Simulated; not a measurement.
Notes on ScCuO2

```
CELL_PARAMETERS angstrom
3.26783 0.00000 0.00000
-1.63392 2.83003 0.00000
0.00000 0.00000 11.53644
ATOMIC_POSITIONS crystal
Cu 0.33330 0.66670 0.25000
Cu 0.66660 0.33330 0.75000
Sc 0.00000 0.00000 0.00000
Sc 0.00000 0.00000 0.50000
O 0.33330 0.66670 0.08984
O 0.66660 0.33330 0.58984
O 0.33330 0.66670 0.41016
O 0.66670 0.33340 0.91016
```

Level: r2SCAN, no spin polarisation; 500 eV; 9×9×3 Γ-centred mesh; methfessel-paxton occupations (width 0.0382 eV); the program, fixed geometry.

Task: Which element gives electrons and which takes them?

Result: Bader charges in e: Sc +2.11, Cu +0.58, O -1.35. In the mean Sc gives up most and O takes most.

Task: Metal or insulator? Give the gap.

Result: The gap is 2.55 eV, indirect (the least direct gap found is 2.55 eV).

Task: What does the stress say?

Result: The pressure is -6.8 GPa (compression positive), so with the atoms held at these fractions the cell would first shrink. The principal stresses -8.4, -6.0, -6.0 GPa differ, so its shape would change too.

Task: What is the character of the valence top and the conduction bottom?

Result: Within 0.7 eV of the edges, the states project mainly on Cu d (75 %) and O p (17 %) below the gap and on Sc d (54 %) and Cu s (14 %) above it.

Origin: a database entry at a rescaled volume.

The run behind this (8 atoms in its input) needed 2 min of wall time on one thread (processor not recorded). The program was a development build.
